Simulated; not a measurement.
The system is Li2Se.

```xyz
3
Lattice="0.0000 3.0025 3.0025 3.0025 0.0000 3.0025 3.0025 3.0025 0.0000" Properties=species:S:1:pos:R:3 pbc="T T T"
Se    0.0000    0.0000    0.0000
Li    4.5038    4.5038    4.5038
Li    1.5012    1.5012    1.5012
```

Base run:

| Property | Result |
| --- | --- |
| Program | unnamed code |
| Functional | r2SCAN |
| Potentials or basis | all-electron LAPW, scalar-relativistic |
| Cutoff | 150 eV |
| Density cutoff | 602 eV |
| Basis error allowed | 0.002 eV/atom |
| k mesh | 8 × 8 × 8 |
| Occupations | fermi-dirac, width 0.05 eV |
| Spin | no spin polarisation |

Its results: band gap on the k mesh 3.49 eV, indirect (least direct gap 4.06 eV); pressure -0.3 GPa.

**Question.** After a change of settings the same cell gave: band gap on the k mesh 2.98 eV, indirect (least direct gap 3.38 eV); pressure 0.0 GPa. Which change was it?
A. functional from r2SCAN to PBEsol
B. functional from r2SCAN to LDA
C. functional from r2SCAN to PBE

**Answer.** C.

r2SCAN gives the wider gap, since meta-GGAs in the generalised Kohn-Sham scheme recover part of the derivative discontinuity.

Not every run made on this cell is shown here.

Wall-clock times with 3 atoms in the input: PBEsol band structure, 2.8 s; PBE band structure, 3.2 s; r2SCAN band structure, 3.6 s; LDA band structure, 3.8 s. They ran on 2 threads of Intel Xeon Platinum 8375C (Ice Lake). The times give a sense of scale, and aren't a controlled comparison. The hosts were shared, and the program was a development build.
